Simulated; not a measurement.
YS:

```
CELL_PARAMETERS angstrom
0.00000 2.74365 2.74365
2.74365 0.00000 2.74365
2.74365 2.74365 0.00000
ATOMIC_POSITIONS crystal
Y 0.50000 0.50000 0.50000
S 0.00000 0.00000 0.00000
```

- Program: an electronic-structure code
- Task: single point
- Functional: PBE
- Potentials or basis: all-electron LAPW, scalar-relativistic
- Cutoff: 192 eV (chosen from the basis error)
- Basis error allowed: 0.001 eV/atom
- k mesh: 8 × 8 × 8
- Occupations: fermi-dirac, width 0.05 eV
- Spin: no spin polarisation

On this cell: pressure 2.4 GPa; largest force zero by symmetry; band gap on the k mesh none (metal or under the smearing width).

The same run follows on a disturbed copy (atoms moved at random, drawn with an rms of 0.05 Å):

```
Y S
1.0
     0.00000    2.74365    2.74365
     2.74365    0.00000    2.74365
     2.74365    2.74365    0.00000
Y S
1 1
Direct
  0.49795 0.50090 0.49032
  0.99014 0.01013 0.00429
```

Task: What does the disturbed cell give?

Result: The energy (extrapolated to zero smearing) moves by +8.3 meV/atom; pressure 2.6 GPa; largest force 0.498 eV/Å; band gap on the k mesh none (metal or under the smearing width).

Forces on the atoms (eV/Å):
```
Y    0.481  0.125  0.029
S   -0.481 -0.125 -0.029
```

Stress tensor (GPa, compression positive):
```
 2.96 -0.03 -0.01
-0.03  2.40  0.00
-0.01  0.00  2.36
```

Of two timed runs behind this (PBE single point; inputs of 2 atoms), the shorter took 6.2 s of wall time and the longer 75 s, on one thread of Arm Neoverse V1. Launch command: `dft run input.yaml --threads 1 --pin off --max-ram 3072MiB --backend cpu --events-out ev --progress --plain --runs-dir out`. The hosts were shared, so the times are rough. The program was a development build.
